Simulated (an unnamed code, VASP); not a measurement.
## ZrO2 in VASP and in the unnamed code

INCAR

```
PREC = Accurate
ENCUT = 580
EDIFF = 1E-7
ISMEAR = -1
SIGMA = 0.05
LREAL = F
LASPH = T
NELM = 60
ALGO = Normal
ISIF = 3
LWAVE = F
LCHARG = F
GGA = PE
IBRION = 2
NSW = 60
EDIFFG = -0.02
```

The input KPOINTS:

```
Automatic mesh
0
Gamma
  7 7 5
```

POSCAR

```
ZrO2
1.0
    3.5961000000      0.0000000000      0.0000000000
    0.0000000000      3.5961000000      0.0000000000
    0.0000000000      0.0000000000      5.1770000000
Zr O
2 4
Direct
    0.5000000000      0.5000000000      0.5000000000
    0.0000000000      0.0000000000      0.0000000000
    0.5000000000      0.0000000000      0.7970000000
    0.5000000000      0.0000000000      0.2970000000
    0.0000000000      0.5000000000      0.7030000000
    0.0000000000      0.5000000000      0.2030000000
```

File input.yaml:

```yaml
crystal:
  lattice:
    - [3.5961, 0.0, 0.0]
    - [0.0, 3.5961, 0.0]
    - [0.0, 0.0, 5.177]
  atoms:
    - { symbol: Zr, position: [0.5, 0.5, 0.5] }
    - { symbol: Zr, position: [0.0, 0.0, 0.0] }
    - { symbol: O, position: [0.5, 0.0, 0.797] }
    - { symbol: O, position: [0.5, 0.0, 0.297] }
    - { symbol: O, position: [0.0, 0.5, 0.703] }
    - { symbol: O, position: [0.0, 0.5, 0.203] }
hamiltonian:
  xc: pbe
  pseudopotentials: { kind: paw }
kpoints:
  mp_grid: { grid: [7, 7, 5] }
scf:
  occupations: { method: fermi_dirac, width: 0.05 }
output:
  forces: true
  stress: true
  eigenvalues: true
relax:
  f_tol: 0.01
  max_steps: 40
  cell: { stress_tol: 0.05 }
```

Alike in both runs: task relaxation of cell and atoms; functional PBE; k mesh 7 × 7 × 5; occupations fermi-dirac, width 0.05 eV; no spin polarisation.

|  | VASP | unnamed code |
| --- | --- | --- |
| version | VASP 6.6.1 | unnamed code |
| potentials or method | VASP PAW PBE potentials, release 64 (Zr_sv, O) | unnamed-code PAW |
| plane-wave cutoff (eV) | 580 | 420 |
| valence electrons in the cell | 48 | 48 |

The unnamed code gave:

- gap on the k mesh at the Fermi level, each at its own relaxed structure (eV): 4.05
- relaxed volume (Å³/atom): 11.54
- relaxed cell length with the largest relative difference (Å): 5.282
- energy change over the relaxation (meV/atom): -7

Which values does VASP return?

gap on the k mesh at the Fermi level, each at its own relaxed structure (eV): 4.02; relaxed volume (Å³/atom): 11.53; relaxed cell length with the largest relative difference (Å): 5.272; energy change over the relaxation (meV/atom): -7.

Caveats: an odd mesh through Γ misses points on the zone boundary, where band edges often lie (VASP); odd divisions of the mesh miss points on the zone boundary, where band edges often lie, so the gap on the mesh can be too wide (unnamed code); the plane-wave basis is chosen anew once the cell has moved, so the energies of steps on either side of that aren't comparable (unnamed code); the pressure holds a Pulay correction of +0.7 GPa for the finite cutoff (unnamed code). Zero-point motion and thermal expansion aren't in these numbers. PBE usually gives volumes a little too large and moduli too small.

Run times:

- unnamed code: 59 s of wall time on 2 threads of an Intel Xeon at 2.5 GHz (Skylake/Cascade Lake), started by `dft run input.yaml --threads 2 --pin off --max-ram 5632MiB --backend cpu --events-out ev --progress --plain --runs-dir out`.

Each time is that of a single run on a host shared with other jobs, which can slow it. The unnamed code's time covers its whole relaxation, of 8 steps. The unnamed code was a development build. These times show the scale of the cost.
